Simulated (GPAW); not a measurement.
Write an ASE script for GPAW 26.7.0 that does the following.

```
Task                : equation of state
Functional          : PBE
Dispersion          : D4
Potentials or basis : GPAW PAW data sets (gpaw-data 1.2.1)
Cutoff              : 600 eV
Basis               : pw
k mesh              : 7 × 7 × 7
Occupations         : fermi-dirac, width 0.05 eV
Spin                : no spin polarisation
Maxiter             : 150
Eos scales          : [0.94, 0.96, 0.98, 1.0, 1.02, 1.04, 1.06]
```

The structure of HgS lies in HgS.cif:

```cif
data_HgS
_cell_length_a 5.58153000
_cell_length_b 5.58153000
_cell_length_c 5.58153000
_cell_angle_alpha 90.00000000
_cell_angle_beta 90.00000000
_cell_angle_gamma 90.00000000
_space_group_name_H-M_alt 'Fm-3m'
_space_group_name_Hall '-F 4 2 3'
_space_group_IT_number 225
loop_
_space_group_symop_operation_xyz
'x,y,z'
'-x,-y,-z'
'-y,x,z'
'y,-x,-z'
'-x,-y,z'
'x,y,-z'
'y,-x,z'
'-y,x,-z'
'x,-y,-z'
'-x,y,z'
'-y,-x,-z'
'y,x,z'
'-x,y,-z'
'x,-y,z'
'y,x,-z'
'-y,-x,z'
'z,x,y'
'-z,-x,-y'
'z,-y,x'
'-z,y,-x'
'z,-x,-y'
'-z,x,y'
'z,y,-x'
'-z,-y,x'
'-z,x,-y'
'z,-x,y'
'-z,-y,-x'
'z,y,x'
'-z,-x,y'
'z,x,-y'
'-z,y,x'
'z,-y,-x'
'y,z,x'
'-y,-z,-x'
'x,z,-y'
'-x,-z,y'
'-y,z,-x'
'y,-z,x'
'-x,z,y'
'x,-z,-y'
'-y,-z,x'
'y,z,-x'
'-x,-z,-y'
'x,z,y'
'y,-z,-x'
'-y,z,x'
'x,-z,y'
'-x,z,-y'
'x,y+1/2,z+1/2'
'-x,-y+1/2,-z+1/2'
'-y,x+1/2,z+1/2'
'y,-x+1/2,-z+1/2'
'-x,-y+1/2,z+1/2'
'x,y+1/2,-z+1/2'
'y,-x+1/2,z+1/2'
'-y,x+1/2,-z+1/2'
'x,-y+1/2,-z+1/2'
'-x,y+1/2,z+1/2'
'-y,-x+1/2,-z+1/2'
'y,x+1/2,z+1/2'
'-x,y+1/2,-z+1/2'
'x,-y+1/2,z+1/2'
'y,x+1/2,-z+1/2'
'-y,-x+1/2,z+1/2'
'z,x+1/2,y+1/2'
'-z,-x+1/2,-y+1/2'
'z,-y+1/2,x+1/2'
'-z,y+1/2,-x+1/2'
'z,-x+1/2,-y+1/2'
'-z,x+1/2,y+1/2'
'z,y+1/2,-x+1/2'
'-z,-y+1/2,x+1/2'
'-z,x+1/2,-y+1/2'
'z,-x+1/2,y+1/2'
'-z,-y+1/2,-x+1/2'
'z,y+1/2,x+1/2'
'-z,-x+1/2,y+1/2'
'z,x+1/2,-y+1/2'
'-z,y+1/2,x+1/2'
'z,-y+1/2,-x+1/2'
'y,z+1/2,x+1/2'
'-y,-z+1/2,-x+1/2'
'x,z+1/2,-y+1/2'
'-x,-z+1/2,y+1/2'
'-y,z+1/2,-x+1/2'
'y,-z+1/2,x+1/2'
'-x,z+1/2,y+1/2'
'x,-z+1/2,-y+1/2'
'-y,-z+1/2,x+1/2'
'y,z+1/2,-x+1/2'
'-x,-z+1/2,-y+1/2'
'x,z+1/2,y+1/2'
'y,-z+1/2,-x+1/2'
'-y,z+1/2,x+1/2'
'x,-z+1/2,y+1/2'
'-x,z+1/2,-y+1/2'
'x+1/2,y,z+1/2'
'-x+1/2,-y,-z+1/2'
'-y+1/2,x,z+1/2'
'y+1/2,-x,-z+1/2'
'-x+1/2,-y,z+1/2'
'x+1/2,y,-z+1/2'
'y+1/2,-x,z+1/2'
'-y+1/2,x,-z+1/2'
'x+1/2,-y,-z+1/2'
'-x+1/2,y,z+1/2'
'-y+1/2,-x,-z+1/2'
'y+1/2,x,z+1/2'
'-x+1/2,y,-z+1/2'
'x+1/2,-y,z+1/2'
'y+1/2,x,-z+1/2'
'-y+1/2,-x,z+1/2'
'z+1/2,x,y+1/2'
'-z+1/2,-x,-y+1/2'
'z+1/2,-y,x+1/2'
'-z+1/2,y,-x+1/2'
'z+1/2,-x,-y+1/2'
'-z+1/2,x,y+1/2'
'z+1/2,y,-x+1/2'
'-z+1/2,-y,x+1/2'
'-z+1/2,x,-y+1/2'
'z+1/2,-x,y+1/2'
'-z+1/2,-y,-x+1/2'
'z+1/2,y,x+1/2'
'-z+1/2,-x,y+1/2'
'z+1/2,x,-y+1/2'
'-z+1/2,y,x+1/2'
'z+1/2,-y,-x+1/2'
'y+1/2,z,x+1/2'
'-y+1/2,-z,-x+1/2'
'x+1/2,z,-y+1/2'
'-x+1/2,-z,y+1/2'
'-y+1/2,z,-x+1/2'
'y+1/2,-z,x+1/2'
'-x+1/2,z,y+1/2'
'x+1/2,-z,-y+1/2'
'-y+1/2,-z,x+1/2'
'y+1/2,z,-x+1/2'
'-x+1/2,-z,-y+1/2'
'x+1/2,z,y+1/2'
'y+1/2,-z,-x+1/2'
'-y+1/2,z,x+1/2'
'x+1/2,-z,y+1/2'
'-x+1/2,z,-y+1/2'
'x+1/2,y+1/2,z'
'-x+1/2,-y+1/2,-z'
'-y+1/2,x+1/2,z'
'y+1/2,-x+1/2,-z'
'-x+1/2,-y+1/2,z'
'x+1/2,y+1/2,-z'
'y+1/2,-x+1/2,z'
'-y+1/2,x+1/2,-z'
'x+1/2,-y+1/2,-z'
'-x+1/2,y+1/2,z'
'-y+1/2,-x+1/2,-z'
'y+1/2,x+1/2,z'
'-x+1/2,y+1/2,-z'
'x+1/2,-y+1/2,z'
'y+1/2,x+1/2,-z'
'-y+1/2,-x+1/2,z'
'z+1/2,x+1/2,y'
'-z+1/2,-x+1/2,-y'
'z+1/2,-y+1/2,x'
'-z+1/2,y+1/2,-x'
'z+1/2,-x+1/2,-y'
'-z+1/2,x+1/2,y'
'z+1/2,y+1/2,-x'
'-z+1/2,-y+1/2,x'
'-z+1/2,x+1/2,-y'
'z+1/2,-x+1/2,y'
'-z+1/2,-y+1/2,-x'
'z+1/2,y+1/2,x'
'-z+1/2,-x+1/2,y'
'z+1/2,x+1/2,-y'
'-z+1/2,y+1/2,x'
'z+1/2,-y+1/2,-x'
'y+1/2,z+1/2,x'
'-y+1/2,-z+1/2,-x'
'x+1/2,z+1/2,-y'
'-x+1/2,-z+1/2,y'
'-y+1/2,z+1/2,-x'
'y+1/2,-z+1/2,x'
'-x+1/2,z+1/2,y'
'x+1/2,-z+1/2,-y'
'-y+1/2,-z+1/2,x'
'y+1/2,z+1/2,-x'
'-x+1/2,-z+1/2,-y'
'x+1/2,z+1/2,y'
'y+1/2,-z+1/2,-x'
'-y+1/2,z+1/2,x'
'x+1/2,-z+1/2,y'
'-x+1/2,z+1/2,-y'
loop_
_atom_site_label
_atom_site_type_symbol
_atom_site_symmetry_multiplicity
_atom_site_Wyckoff_symbol
_atom_site_fract_x
_atom_site_fract_y
_atom_site_fract_z
_atom_site_occupancy
Hg1 Hg 4 a 0.0000000000 0.0000000000 0.0000000000 1
S1 S 4 b 0.5000000000 0.0000000000 0.0000000000 1
```

Measurements of this composition are mostly on another form, of space group No. 152.

The input as run:

run.py

```python
import spglib
from ase import Atoms
from ase.calculators.mixing import SumCalculator
from ase.eos import EquationOfState
from ase.io import Trajectory, read
from ase.units import GPa
from dftd4.ase import DFTD4
from gpaw import GPAW, PW

atoms = read('HgS.cif')
cell, positions, numbers = spglib.find_primitive(
    (atoms.cell[:], atoms.get_scaled_positions(), atoms.numbers), symprec=1e-4)
atoms = Atoms(numbers, cell=cell, scaled_positions=positions, pbc=True)

traj = Trajectory('eos.traj', 'w')
volumes, energies = [], []
for x in [0.94, 0.96, 0.98, 1.0, 1.02, 1.04, 1.06]:
    a = atoms.copy()
    a.set_cell(atoms.cell * x**(1 / 3), scale_atoms=True)
    calc = GPAW(mode=PW(600),
                xc='PBE',
                kpts={'size': (7, 7, 7), 'gamma': True},
                occupations={'name': 'fermi-dirac', 'width': 0.05},
                nbands=18,
                convergence={'density': 1e-05, 'energy': 1e-05},
                maxiter=150,
                txt=f'eos-{x:.2f}.txt')
    a.calc = SumCalculator([calc, DFTD4(method='pbe')])
    energies.append(a.get_potential_energy())
    volumes.append(a.get_volume())
    p = -a.get_stress()[:3].mean() / GPa
    calc.write(f'eos-{x:.2f}.gpw')
    traj.write(a)
    print(f'{x:.2f} {volumes[-1]:10.4f} A^3 {energies[-1]:14.6f} eV {p:9.3f} GPa', flush=True)

v0, e0, B = EquationOfState(volumes, energies, eos='birchmurnaghan').fit()
print(f'V0 = {v0:.4f} A^3, E0 = {e0:.6f} eV, B0 = {B / GPa:.2f} GPa')
```

Potentials or basis: GPAW PAW data sets (gpaw-data 1.2.1), pw.

Command:

```sh
$ OMP_NUM_THREADS=1 python run.py
```

It gave:

* Equilibrium volume: 20.88 Å³/atom
* Bulk modulus: 76 GPa
* Pressure derivative of the bulk modulus: 5.1

It took 74 s on 1 thread of Arm Neoverse V2, on a shared host, peak memory 0.25 GiB.
